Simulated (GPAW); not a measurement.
The system is CrB2.

```xyz
3
Lattice="2.9700 0.0000 0.0000 -1.4850 2.5721 0.0000 0.0000 0.0000 3.0700" Properties=species:S:1:pos:R:3 pbc="T T T"
Cr    0.0000    0.0000    0.0000
B     1.4850    0.8574    1.5350
B     0.0000    1.7147    1.5350
```

```yaml
Program: GPAW 26.7.0
Task: relaxation of cell and atoms
Functional: PBEsol
Dispersion: D4
Potentials_or_basis: PAW data sets generated in the run's folder for this functional
Cutoff: 800 eV
Basis: pw
k_mesh: 7 × 7 × 6
Occupations: fermi-dirac, width 0.05 eV
Spin: collinear spin, ferromagnetic start
Starting_moments: "[3.0, 0.0, 0.0] μB"
```

At the start: pressure -14.0 GPa; volume 7.82 Å³/atom.

How do energy, volume and symmetry change on relaxing?

Over 8 steps the energy falls by 21.9 meV/atom and the volume is 7.36 Å³/atom (-5.9 %); space group P6/mmm (No. 191, to 0.05 Å); moment 0.87 μB per cell.

Step by step:
```csv
step,energy change (eV),largest force (eV/Å),pressure (GPa),volume (Å³)
1,0.0000,0.0000,-14.01,23.45
2,-0.0185,0.0000,-11.84,23.22
3,-0.0627,0.0001,1.38,22.03
4,-0.0635,0.0000,0.53,22.09
5,-0.0652,0.0002,-0.75,22.17
6,-0.0659,0.0002,-1.02,22.16
7,-0.0659,0.0002,-0.47,22.10
8,-0.0657,0.0001,-0.07,22.07
```

Final structure:
```cif
data_structure
_symmetry_space_group_name_H-M 'P 1'
_symmetry_Int_Tables_number 1
_cell_length_a 2.9418
_cell_length_b 2.9418
_cell_length_c 2.9444
_cell_angle_alpha 90.000
_cell_angle_beta 90.000
_cell_angle_gamma 120.000
_cell_volume 22.07
loop_
_atom_site_label
_atom_site_type_symbol
_atom_site_fract_x
_atom_site_fract_y
_atom_site_fract_z
_atom_site_occupancy
Cr1 Cr 0.00000 0.00000 0.00000 1
B1 B 0.66667 0.33333 0.50000 1
B2 B 0.33333 0.66667 0.50000 1
```

Caveat: each step starts from the last one's moments, so a moment once lost doesn't come back; the real-space grid changes only in steps as the cell moves; a cell with one magnetic atom can't hold antiferromagnetic order, which such compounds often take; pairwise dispersion overbinds metals, which lowers pressure and volume.

Time and hardware: the PBEsol+D4 cell relaxation behind this (3 atoms in its input) took 5 min (wall time) on one thread of Arm Neoverse V2. The host was shared, so the time is rough.
